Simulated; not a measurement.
# PrC2 (I4/mmm): single point with PBE

Aim: the single point of PrC2 with PBE.

Everything below comes from runs of the program. Logs are shortened: lines on timing, memory, paths and dates and some standing lists are left out, and cuts for length are marked.

### Step 1. The structure

Symmetry: I4/mmm, No. 139, tetragonal system. The conventional cell has a = 3.882 Å, b = 3.882 Å, c = 6.509 Å, α = 90.00°, β = 90.00°, γ = 90.00°. Around Pr (site symmetry 4/mmm) lie 10 C at 2.61 to 2.82 Å. Around C (site symmetry 4mm) lie 1 C at 1.29 Å.

The cell is a database's computed one.

### Step 2. Single point, PBE, collinear spin, ferromagnetic start

Contents of input.yaml:

```yaml
crystal:
  lattice:
    - [-1.9407563413, 1.9407563413, 3.2544466867]
    - [1.9407563413, -1.9407563413, 3.2544466867]
    - [1.9407563413, 1.9407563413, -3.2544466867]
  atoms:
    - { symbol: Pr, position: [0.0, 0.0, 0.0], spin: 3.5 }
    - { symbol: C, position: [0.5989802, 0.5989802, 0.0] }
    - { symbol: C, position: [0.4010198, 0.4010198, 0.0] }
hamiltonian:
  xc: pbe
  pseudopotentials: { kind: paw }
magnetization:
  spin_polarized: true
kpoints:
  mp_grid: { grid: [10, 10, 10] }
scf:
  occupations: { method: fermi_dirac, width: 0.05 }
output:
  forces: true
  stress: true
  eigenvalues: true
```

Potentials or basis: built-in PAW.

Run with:

```
> dft run input.yaml --threads 2 --pin off --max-ram 5120MiB --backend cpu --events-out ev --progress --plain --runs-dir out
```

The log of the run:

```text
Warning: where this run starts from atoms, the 4f shell of Pr (site 0, from 0) starts with a moment of 2.02 μB, by Hund's first rule and in the place of the 3.50 μB that the deck gives it, the electrons of either spin spread evenly over its orbitals. The first iterations hold it so, then one of them chooses the order of the orbitals in the run's own bands; that SCF has its whole band count from the start. To start from spheres of the given moment, with no order chosen, type scf.initial_density.shell_occupations: []
Warning: RAYON_NUM_THREADS=2 ignored (pool sized by the plan → 2); use --threads N
band count auto-derived: 20 (N_el = 21.0; filled up to band 11; 17 by the electrons, moments and atoms)
Engine: dft, x86_64-unknown-linux-gnu
Pseudopotentials: kind: paw
Pseudopotential: Pr, paw, valence charge 13, recommended cutoff 420 eV (normal), Pr.paw
Pseudopotential: C, paw, valence charge 4, recommended cutoff 420 eV (normal), C.paw
Functional definition: PBE
  parameter kappa = 0.804
  parameter beta = 0.06672455060314922
  exchange = pbe_x(kappa = kappa, mu = beta*pi^2/3)
  correlation = pbe_c(beta = beta)
Crystal: 3 atoms, lattice volume = 49.032 Å³
Basis set: ecut = 420 eV, 967 PW (Γ), exchange–correlation on 60×60×60 points (8 copies of the dense FFT grid, shifted against one another)
Bands: 20, of which v1, the nominal top of the filled ones, is band 11 counted from 1 (10 counted from 0)
Symmetry: 16 space group operations
Space group: I4/mmm (ITA 139), of the structure as read, at distance tolerance 3.7e-5 Å
Magnetic group: BNS 139.531 (UNI 1191), of the structure as read, at distance tolerance 3.7e-5 Å
k-points: 102 of 1000
Non-local potential: Pr, projectors of the file, l = 0: 3, l = 1: 2, l = 2: 2, l = 3: 3
Non-local potential: C, projectors of the file, l = 0: 2, l = 1: 2, l = 2: 1
PAW form: soft (Blöchl's): semilocal exchange-correlation on the pseudo side does not see the compensation charge
PAW one-centre angular grid: Pr, 590 points (default); XC on 64 Gauss nodes
PAW one-centre angular grid: C, 110 points (default); XC on 64 Gauss nodes
Initial density: superposition of atomic densities (chi_scale 0.1, normalization cell, long waves kept (reshape's long-wave potential 0.00 eV rms))
Initial wavefunctions: pseudopotential atomic-orbital guess
Functional: x = pbe(κ = 0.804, μ = 0.2195149727645171), c = pbe(β = 0.06672455060314922)
SCF iter   1: F=—  HF=-7437.287476 eV  |F-HF|=—  |Δ(HF+E_count)|=         —  Δρ=4.66e-2 (↑4.22e-2 ↓4.66e-2)  dr2=2.43e0  dr2_m=3.05e-1  M=2.103 μB ∫|m|=2.111 μB  β_m=0.30  ethr=3.10e-3  ⟨swp⟩=5.5  Hψ=16326  notcnv=0
preconditioner: auto → Kerker (q_TF=auto, 2.369 Å⁻¹)  [metal: Δε(μ)=0.000 eV  Ē_g=10.858 eV  σ=0.050 eV  W_gap=0.00  n_scr=14 (ndim 8)  ℏωp=23.1 eV  f_vac=0.000  D(μ)=16.30/eV (n_scr^D=404)]
spin=Collinear: Kerker preconditioning applied to the charge; magnetization (m = ρ↑ − ρ↓) channel mixes plain (no charge-response kernel on spin).
SCF iter   2: F=—  HF=-7437.137082 eV  |F-HF|=—  |Δ(HF+E_count)|=   1.50e-1  Δρ=3.31e-2 (↑3.04e-2 ↓3.31e-2)  dr2=1.13e0  dr2_m=1.64e-1  M=2.134 μB ∫|m|=2.146 μB  β_m=0.63  ethr=3.10e-3  ⟨swp⟩=1.8  Hψ=6105  notcnv=0  defer=107
SCF iter   3: F=—  HF=-7436.826488 eV  |F-HF|=—  |Δ(HF+E_count)|=   3.11e-1  Δρ=5.55e-3 (↑5.55e-3 ↓4.26e-3)  dr2=4.47e-2  dr2_m=2.11e-3  M=2.207 μB ∫|m|=2.237 μB  β_m=0.82  ethr=3.10e-3  ⟨swp⟩=2.1  Hψ=7146  notcnv=0  defer=237
SCF iter   4: F=—  HF=-7436.756865 eV  |F-HF|=—  |Δ(HF+E_count)|=   6.96e-2  Δρ=3.49e-3 (↑3.49e-3 ↓1.37e-3)  dr2=1.22e-2  dr2_m=1.13e-3  M=2.250 μB ∫|m|=2.286 μB  β_m=0.86  ethr=2.13e-4  ⟨swp⟩=3.0  Hψ=8943  notcnv=0  defer=228
SCF iter   5: F=—  HF=-7436.722223 eV  |F-HF|=—  |Δ(HF+E_count)|=   3.46e-2  Δρ=8.98e-4 (↑8.98e-4 ↓6.20e-4)  dr2=1.12e-3  dr2_m=5.65e-5  M=2.270 μB ∫|m|=2.308 μB  β_m=0.93  ethr=5.79e-5  ⟨swp⟩=2.1  Hψ=8053  notcnv=0  defer=228
SCF iter   6: F=—  HF=-7436.724654 eV  |F-HF|=—  |Δ(HF+E_count)|=         —  Δρ=1.44e-2 (↑1.44e-2 ↓7.53e-4)  dr2=1.57e-2  dr2_m=2.39e-2  M=2.300 μB ∫|m|=2.335 μB  β_m=0.93  ethr=5.31e-6  ⟨swp⟩=2.0  Hψ=7877  notcnv=0  defer=228
Mixer restart at iter 6: flushing history
SCF iter   7: F=—  HF=-7436.843519 eV  |F-HF|=—  |Δ(HF+E_count)|=         —  Δρ=2.57e-3 (↑2.57e-3 ↓4.41e-4)  dr2=2.36e-3  dr2_m=6.15e-4  M=2.304 μB ∫|m|=2.337 μB  β_m=0.93  ethr=5.31e-6  ⟨swp⟩=2.5  Hψ=8104  notcnv=0  defer=228
Mixer restart at iter 7: flushing history
SCF iter   8: F=—  HF=-7436.845590 eV  |F-HF|=—  |Δ(HF+E_count)|=         —  Δρ=1.01e-3 (↑1.01e-3 ↓2.98e-4)  dr2=2.71e-4  dr2_m=1.20e-4  M=2.294 μB ∫|m|=2.325 μB  β_m=0.93  ethr=5.31e-6  ⟨swp⟩=2.0  Hψ=7725  notcnv=0  defer=226
Mixer restart at iter 8: flushing history
SCF iter   9: F=—  HF=-7436.846181 eV  |F-HF|=—  |Δ(HF+E_count)|=   5.91e-4  Δρ=4.43e-4 (↑4.43e-4 ↓1.22e-4)  dr2=6.22e-5  dr2_m=2.18e-5  M=2.290 μB ∫|m|=2.321 μB  β_m=0.97  ethr=1.29e-6  ⟨swp⟩=2.0  Hψ=7858  notcnv=0  defer=226
SCF iter  10: F=—  HF=-7436.846306 eV  |F-HF|=—  |Δ(HF+E_count)|=   1.25e-4  Δρ=3.91e-4 (↑3.91e-4 ↓7.78e-5)  dr2=5.04e-5  dr2_m=1.78e-5  M=2.286 μB ∫|m|=2.316 μB  β_m=0.98  ethr=2.96e-7  ⟨swp⟩=2.0  Hψ=7693  notcnv=0  defer=226
SCF iter  11: F=—  HF=-7436.849193 eV  |F-HF|=—  |Δ(HF+E_count)|=   2.89e-3  Δρ=1.81e-4 (↑1.81e-4 ↓2.58e-5)  dr2=4.79e-6  dr2_m=3.67e-6  M=2.284 μB ∫|m|=2.313 μB  β_m=0.99  ethr=2.40e-7  ⟨swp⟩=2.0  Hψ=7473  notcnv=0  defer=226
SCF iter  12: F=—  HF=-7436.849243 eV  |F-HF|=—  |Δ(HF+E_count)|=   4.95e-5  Δρ=1.17e-4 (↑1.17e-4 ↓1.94e-5)  dr2=6.80e-6  dr2_m=1.48e-6  M=2.283 μB ∫|m|=2.312 μB  β_m=1.00  ethr=2.28e-8  ⟨swp⟩=2.0  Hψ=6535  notcnv=0  defer=226
SCF iter  13: F=—  HF=-7436.849254 eV  |F-HF|=—  |Δ(HF+E_count)|=   1.08e-5  Δρ=7.12e-5 (↑7.12e-5 ↓1.17e-5)  dr2=2.79e-6  dr2_m=5.79e-7  M=2.283 μB ∫|m|=2.312 μB  β_m=1.00  ethr=2.28e-8  ⟨swp⟩=2.0  Hψ=6421  notcnv=0  defer=226
SCF iter  14: F=—  HF=-7436.849255 eV  |F-HF|=—  |Δ(HF+E_count)|=   1.15e-6  Δρ=9.81e-6 (↑9.81e-6 ↓5.03e-6)  dr2=1.40e-7  dr2_m=5.56e-9  M=2.283 μB ∫|m|=2.312 μB  β_m=1.00  ethr=1.33e-8  ⟨swp⟩=2.0  Hψ=6421  notcnv=0  defer=226
SCF iter  15: F=—  HF=-7436.849255 eV  |F-HF|=—  |Δ(HF+E_count)|=   1.09e-8  Δρ=3.86e-6 (↑3.86e-6 ↓1.70e-6)  dr2=1.01e-8  dr2_m=1.61e-9  M=2.283 μB ∫|m|=2.312 μB  β_m=1.00  ethr=6.69e-10  ⟨swp⟩=2.0  Hψ=6357  notcnv=0  defer=226
SCF iter  16: F=-7436.849255 eV  HF=-7436.849255 eV  |F-HF|=2.26e-8  |Δ(HF+E_count)|=   1.03e-8  Δρ=6.87e-6 (↑6.87e-6 ↓7.02e-7)  dr2=2.33e-8  dr2_m=5.36e-9  M=2.283 μB ∫|m|=2.312 μB  ethr=4.79e-11  ⟨swp⟩=4.4  Hψ=13967  notcnv=0
SCF 1 converged in 16 iterations: F = -7436.849255 eV  dr2 = 2.33e-8
Symmetry: 4 space group operations
k-points: 282 of 1000
SCF iter   1: F=—  HF=-7437.287476 eV  |F-HF|=—  |Δ(HF+E_count)|=         —  Δρ=4.66e-2 (↑4.22e-2 ↓4.66e-2)  dr2=2.43e0  dr2_m=3.05e-1  M=2.103 μB ∫|m|=2.111 μB  β_m=0.30  ethr=3.10e-3  ⟨swp⟩=5.6  Hψ=45085  notcnv=0
spin=Collinear: Kerker preconditioning applied to the charge; magnetization (m = ρ↑ − ρ↓) channel mixes plain (no charge-response kernel on spin).
SCF iter   2: F=—  HF=-7437.139597 eV  |F-HF|=—  |Δ(HF+E_count)|=   1.48e-1  Δρ=3.31e-2 (↑3.04e-2 ↓3.31e-2)  dr2=1.13e0  dr2_m=1.64e-1  M=2.134 μB ∫|m|=2.146 μB  β_m=0.63  ethr=3.10e-3  ⟨swp⟩=1.8  Hψ=16849  notcnv=0  defer=294
SCF iter   3: F=—  HF=-7436.828602 eV  |F-HF|=—  |Δ(HF+E_count)|=   3.11e-1  Δρ=5.54e-3 (↑5.54e-3 ↓4.25e-3)  dr2=4.45e-2  dr2_m=2.09e-3  M=2.207 μB ∫|m|=2.237 μB  β_m=0.82  ethr=3.10e-3  ⟨swp⟩=2.0  Hψ=19706  notcnv=0  defer=676
SCF iter   4: F=—  HF=-7436.760078 eV  |F-HF|=—  |Δ(HF+E_count)|=   6.85e-2  Δρ=3.52e-3 (↑3.52e-3 ↓1.38e-3)  dr2=1.23e-2  dr2_m=1.15e-3  M=2.250 μB ∫|m|=2.286 μB  β_m=0.86  ethr=2.12e-4  ⟨swp⟩=3.0  Hψ=24832  notcnv=0  defer=644
SCF iter   5: F=—  HF=-7436.725102 eV  |F-HF|=—  |Δ(HF+E_count)|=   3.50e-2  Δρ=9.26e-4 (↑9.26e-4 ↓6.28e-4)  dr2=1.17e-3  dr2_m=6.01e-5  M=2.269 μB ∫|m|=2.308 μB  β_m=0.93  ethr=5.85e-5  ⟨swp⟩=2.1  Hψ=22151  notcnv=0  defer=644
SCF iter   6: F=—  HF=-7436.727412 eV  |F-HF|=—  |Δ(HF+E_count)|=         —  Δρ=1.70e-2 (↑1.70e-2 ↓8.43e-4)  dr2=2.19e-2  dr2_m=3.32e-2  M=2.301 μB ∫|m|=2.338 μB  β_m=0.93  ethr=5.59e-6  ⟨swp⟩=2.0  Hψ=22125  notcnv=0  defer=644
Mixer restart at iter 6: flushing history
iteration 6: the lowest order of the open f orbitals that was found in this iteration's bands is taken; the next order that was found lies 6 meV over it there
SCF iter   7: F=—  HF=-7436.877620 eV  |F-HF|=—  |Δ(HF+E_count)|=         —  Δρ=3.59e-3 (↑3.59e-3 ↓4.93e-4)  dr2=4.32e-3  dr2_m=1.35e-3  M=2.313 μB ∫|m|=2.349 μB  β_m=0.93  ethr=5.59e-6  ⟨swp⟩=2.9  Hψ=23598  notcnv=0  defer=644
Mixer restart at iter 7: flushing history
SCF iter   8: F=—  HF=-7436.879759 eV  |F-HF|=—  |Δ(HF+E_count)|=         —  Δρ=1.21e-3 (↑1.21e-3 ↓3.85e-4)  dr2=5.25e-4  dr2_m=1.69e-4  M=2.302 μB ∫|m|=2.337 μB  β_m=0.93  ethr=5.59e-6  ⟨swp⟩=2.2  Hψ=21922  notcnv=0  defer=636
Mixer restart at iter 8: flushing history
SCF iter   9: F=—  HF=-7436.880434 eV  |F-HF|=—  |Δ(HF+E_count)|=   6.75e-4  Δρ=3.53e-4 (↑3.53e-4 ↓1.45e-4)  dr2=6.38e-5  dr2_m=1.37e-5  M=2.301 μB ∫|m|=2.335 μB  β_m=0.87  ethr=2.50e-6  ⟨swp⟩=2.0  Hψ=22830  notcnv=0  defer=636
SCF iter  10: F=—  HF=-7436.880405 eV  |F-HF|=—  |Δ(HF+E_count)|=   2.83e-5  Δρ=4.04e-4 (↑4.04e-4 ↓7.36e-5)  dr2=6.49e-5  dr2_m=1.84e-5  M=2.298 μB ∫|m|=2.332 μB  β_m=0.93  ethr=3.04e-7  ⟨swp⟩=2.0  Hψ=21617  notcnv=0  defer=636
SCF iter  11: F=—  HF=-7436.880548 eV  |F-HF|=—  |Δ(HF+E_count)|=   1.43e-4  Δρ=2.68e-4 (↑2.68e-4 ↓4.01e-5)  dr2=2.72e-5  dr2_m=7.79e-6  M=2.296 μB ∫|m|=2.330 μB  β_m=0.75  ethr=3.04e-7  ⟨swp⟩=2.2  Hψ=17299  notcnv=0  defer=636
SCF iter  12: F=—  HF=-7436.880654 eV  |F-HF|=—  |Δ(HF+E_count)|=   1.06e-4  Δρ=1.56e-4 (↑1.56e-4 ↓1.55e-5)  dr2=4.82e-6  dr2_m=2.68e-6  M=2.295 μB ∫|m|=2.329 μB  β_m=0.98  ethr=1.29e-7  ⟨swp⟩=2.0  Hψ=19189  notcnv=0  defer=636
SCF iter  13: F=—  HF=-7436.880728 eV  |F-HF|=—  |Δ(HF+E_count)|=   7.45e-5  Δρ=1.63e-4 (↑1.63e-4 ↓1.63e-5)  dr2=1.04e-5  dr2_m=3.08e-6  M=2.294 μB ∫|m|=2.329 μB  β_m=0.36  ethr=2.29e-8  ⟨swp⟩=2.1  Hψ=17349  notcnv=0  defer=636
SCF iter  14: F=—  HF=-7436.880758 eV  |F-HF|=—  |Δ(HF+E_count)|=   3.01e-5  Δρ=7.19e-5 (↑7.19e-5 ↓1.29e-5)  dr2=9.99e-7  dr2_m=5.48e-7  M=2.294 μB ∫|m|=2.329 μB  β_m=0.88  ethr=2.29e-8  ⟨swp⟩=2.0  Hψ=17812  notcnv=0  defer=636
SCF iter  15: F=—  HF=-7436.880793 eV  |F-HF|=—  |Δ(HF+E_count)|=   3.50e-5  Δρ=3.42e-5 (↑3.42e-5 ↓6.69e-6)  dr2=1.92e-7  dr2_m=1.29e-7  M=2.294 μB ∫|m|=2.328 μB  β_m=0.94  ethr=4.76e-9  ⟨swp⟩=2.7  Hψ=20931  notcnv=0  defer=636
SCF iter  16: F=—  HF=-7436.880795 eV  |F-HF|=—  |Δ(HF+E_count)|=   1.51e-6  Δρ=2.47e-5 (↑2.47e-5 ↓3.13e-6)  dr2=1.82e-7  dr2_m=7.21e-8  M=2.293 μB ∫|m|=2.328 μB  β_m=0.97  ethr=9.15e-10  ⟨swp⟩=2.0  Hψ=17312  notcnv=0  defer=636
SCF iter  17: F=—  HF=-7436.880796 eV  |F-HF|=—  |Δ(HF+E_count)|=   8.67e-7  Δρ=1.23e-5 (↑1.23e-5 ↓2.34e-6)  dr2=2.30e-8  dr2_m=1.66e-8  M=2.293 μB ∫|m|=2.328 μB  β_m=0.98  ethr=8.67e-10  ⟨swp⟩=2.0  Hψ=17695  notcnv=0  defer=636
SCF iter  18: F=-7436.880796 eV  HF=-7436.880796 eV  |F-HF|=5.58e-8  |Δ(HF+E_count)|=   4.15e-7  Δρ=1.19e-5 (↑1.19e-5 ↓1.70e-6)  dr2=6.29e-8  dr2_m=1.46e-8  M=2.293 μB ∫|m|=2.328 μB  ethr=1.10e-10  ⟨swp⟩=5.1  Hψ=45349  notcnv=0
SCF 2 converged in 18 iterations: F = -7436.880796 eV  dr2 = 6.29e-8
SCF converged after 18 iterations
Magnetization: 2.2935 μB (11.6467 up, 9.3533 down)
Absolute magnetization: 2.3287 μB (∫|ρ↑−ρ↓|, with the PAW one-centre terms)
Spin contamination: 0.0218 ħ² per cell (⟨S²⟩ above its minimum at these occupations)
Per-site moments (μB) at R_I (Å): [(2.015895072139393, 1.0767054865141548), (-0.0028303884148458865, 0.5315075434991905), (-0.002830388414845947, 0.5315075434991905)]
Free energy (F): -7436.880796 eV
Harris-Foulkes:  -7436.880796 eV  (|F-HF|=5.58e-8)
Internal energy: -7436.838119 eV  (E = F + TS)
E sigma→0 (E₀):  -7436.859457 eV
Entropy (-TS):   -0.042677 eV (-14.226 meV/atom)
Fermi energy:    10.826674 eV
--- Per-component energies (eV) ---
  E_band       = -11.910195
  E_kinetic    = 515.951200
  E_local      = -771.755292  (includes V_loc(G=0)·N_el)
  E_nonlocal   = 118.508421
  E_hartree    = 250.740600
  E_xc         = -318.404903
  E_vxc        = -362.492422  (∫ρ·V_xc dr)
  E_paw        = -5841.414634  (= ΣΔE_a)
  E_vpaw       = -13.598450  (= ΣTr[D̂ρ^β])
  E_aug_tail   = 0.000013  (compensation charges beyond the density's cutoff)
  E_ewald      = -1390.463524
  E_smearing   = -0.042677  (= −TS)
  E_closure    = 0.000000  (closes the sum)
  Σ components = -7436.880796   (vs F -7436.880796, Δ=0.00e0)
--- Forces (eV/Å), atoms counted from 1 ---
  atom   1  Pr     0.00000000     0.00000000     0.00000000
  atom   2  C      0.00271988    -0.00271988     0.67899172
  atom   3  C     -0.00271988     0.00271988    -0.67899172
  max |Σ_I F_I| component: 0.00e0 eV/Å
--- Stress (GPa, compression-positive) ---
       -2.803703      -0.402895       0.105287
       -0.402895      -2.803703      -0.105287
        0.104883      -0.104883      -2.442389
  P = ⅓ Tr σ = -2.6833 GPa (-26.833 kbar)
--- Band table (eV; the first three rows and the last of 564) ---
  k-point 0 ↑: bands = ["-25.0249", "-6.8624", "-6.8508", "-6.7924", "-3.9599", "5.9641", "5.9759", "7.6525", "7.6816", "10.8230", "10.8272", "10.8280", "10.8361", "11.1453", "11.3322", "11.4778", "11.4860", "11.7481", "12.0051", "13.4863"]
  k-point 1 ↑: bands = ["-25.0171", "-7.0095", "-6.8869", "-6.8071", "-3.7533", "5.8749", "5.9833", "7.2236", "7.6268", "10.4102", "10.6412", "10.8847", "10.9839", "11.3512", "11.4105", "11.5932", "11.6020", "11.7607", "12.3591", "13.8342"]
  k-point 2 ↑: bands = ["-24.9969", "-7.2667", "-6.9809", "-6.8459", "-3.4376", "5.7245", "5.8847", "6.8687", "7.5577", "9.7839", "10.6113", "10.8112", "10.9849", "11.3821", "11.4409", "11.5183", "11.6962", "12.9750", "13.4693", "14.2727"]
  k-point 281 ↓: bands = ["-24.0215", "-6.6486", "-6.2210", "-6.1950", "-3.8053", "5.2294", "7.5209", "7.5315", "8.3273", "10.6853", "12.2325", "12.2508", "12.3617", "12.4573", "12.6080", "12.8934", "13.1847", "15.2237", "15.2385", "15.3123"]
```

Wall time 2.1 min (2 threads of Intel Xeon at 2.70GHz, shared host); peak memory 0.67 GiB.

What came out:

```yaml
Free_energy: -7436.8808 eV
Pressure: -2.7 GPa
Band_gap_on_the_k_mesh: none (metal or under the smearing width)
Net_moment: 2.29 μB per cell
Absolute_moment: 2.33 μB per cell
Site_moments: Pr +2.02; C -0.00 μB
```

Stress tensor (GPa, compression positive):
```
-2.80 -0.40  0.11
-0.40 -2.80 -0.11
 0.10 -0.10 -2.44
```

Levels at points of the mesh, in eV from the Fermi level:
Spin up:
| k point | band 8 | band 9 | band 10 | band 11 | band 12 | band 13 | band 14 | band 15 | band 16 | band 17 |
| --- | --- | --- | --- | --- | --- | --- | --- | --- | --- | --- |
| (0.00, 0.00, 0.00) | -3.17 | -3.15 | 0.00 | 0.00 | 0.00 | 0.01 | 0.32 | 0.51 | 0.65 | 0.66 |
| (0.00, 0.00, -0.50) | -3.41 | -3.15 | -2.15 | -0.14 | -0.06 | 0.19 | 0.44 | 0.61 | 0.69 | 0.88 |
| (0.00, -0.50, 0.00) | -4.45 | -2.41 | -0.30 | -0.15 | -0.02 | 0.30 | 0.56 | 0.59 | 0.78 | 3.06 |
| (-0.50, 0.00, 0.00) | -4.45 | -2.40 | -0.29 | -0.27 | -0.14 | 0.50 | 0.58 | 0.67 | 0.75 | 3.02 |
| (-0.50, -0.50, 0.00) | -3.41 | -3.15 | -2.16 | -0.10 | -0.05 | 0.19 | 0.38 | 0.69 | 0.72 | 0.79 |
| (-0.50, -0.50, -0.50) | -3.41 | -2.54 | -0.58 | -0.11 | -0.03 | 0.15 | 0.46 | 0.52 | 0.74 | 1.02 |
Spin down:
```csv
k point,band 7,band 8,band 9,band 10,band 11,band 12
"(0.00, 0.00, 0.00)",-4.75,-3.06,-3.05,0.25,0.27,1.12
"(0.00, 0.00, -0.50)",-3.62,-3.35,-3.03,-1.89,1.30,1.48
"(0.00, -0.50, 0.00)",-4.77,-4.35,-2.28,0.82,1.17,1.41
"(-0.50, 0.00, 0.00)",-4.77,-4.35,-2.28,0.86,1.26,1.45
"(-0.50, -0.50, 0.00)",-3.62,-3.35,-3.03,-1.87,1.31,1.48
"(-0.50, -0.50, -0.50)",-3.31,-3.30,-2.50,-0.14,1.41,1.42
```

Caveat: the magnetic or orbital state may not be the lowest; spin-orbit coupling is left out, which moves the levels of the heavy elements; without U or exact exchange the f levels are misplaced, which can close gaps and shift moments and volumes. The state reached can hang on the start; a lower one may exist.
